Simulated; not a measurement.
# Ti3Nb under changes of volume

One of the cells (17.655 Å³/atom); the others are scaled copies at fixed shape and fractional positions:

```xyz
4
Lattice="4.1334 0.0000 0.0000 0.0000 4.1334 0.0000 0.0000 0.0000 4.1334" Properties=species:S:1:pos:R:3 pbc="T T T"
Nb    0.0000    0.0000    0.0000
Ti    2.0667    2.0667    0.0000
Ti    2.0667    0.0000    2.0667
Ti    0.0000    2.0667    2.0667
```

The cell comes from a database or a generator and needn't be the stable form of this composition.

- Program: an electronic-structure code
- Functional: r2SCAN
- Potentials or basis: built-in PAW
- Cutoff: 500 eV (not typed: the program's choice for these potentials)
- k mesh: 7 × 7 × 7
- Occupations: fermi-dirac, width 0.05 eV
- Spin: no spin polarisation

| volume (Å³/atom) | energy over the lowest point (meV/atom) | pressure (GPa) |
| --- | --- | --- |
| 16.596 | 22.14 | 7.8 |
| 16.949 | 8.61 | 4.7 |
| 17.302 | 1.40 | 2.0 |
| 17.655 | 0.00 | -0.6 |
| 18.008 | ? | ? |
| 18.361 | 13.01 | -5.1 |
| 18.715 | 26.62 | -7.1 |

Q: What does the run at 18.008 Å³/atom give?

A: Energy over the lowest point 4.01 meV/atom; pressure -3.0 GPa.

Worked out: A Birch-Murnaghan fit of order 3 (a polynomial in V^(-2/3)) to the other rows has its minimum at 17.56 Å³/atom with B0 = V·E''(V) = 124 GPa and B' = 3.0. It gives 4.02 meV/atom at 18.008 Å³/atom, against the run's 4.01, and -dE/dV = -3.0 GPa, against -3.0.

Energies are extrapolated to zero smearing.

Caveats: the PAW data sets come from PBE, with cores solved anew for the run's functional, which leaves a small shift of forces and pressure.

Timing: 7 timed runs behind this (r2SCAN single point; inputs of 4 atoms) needed 3 to 4.4 s of wall time each (median 3.5 s), on 2 threads of Intel Xeon Platinum 8375C (Ice Lake). Launch command: `dft run input.yaml --threads 2 --pin off --max-ram 5632MiB --backend cpu --events-out ev --progress --plain --runs-dir out`. The hosts were shared, so the times are rough. The program was a development build.
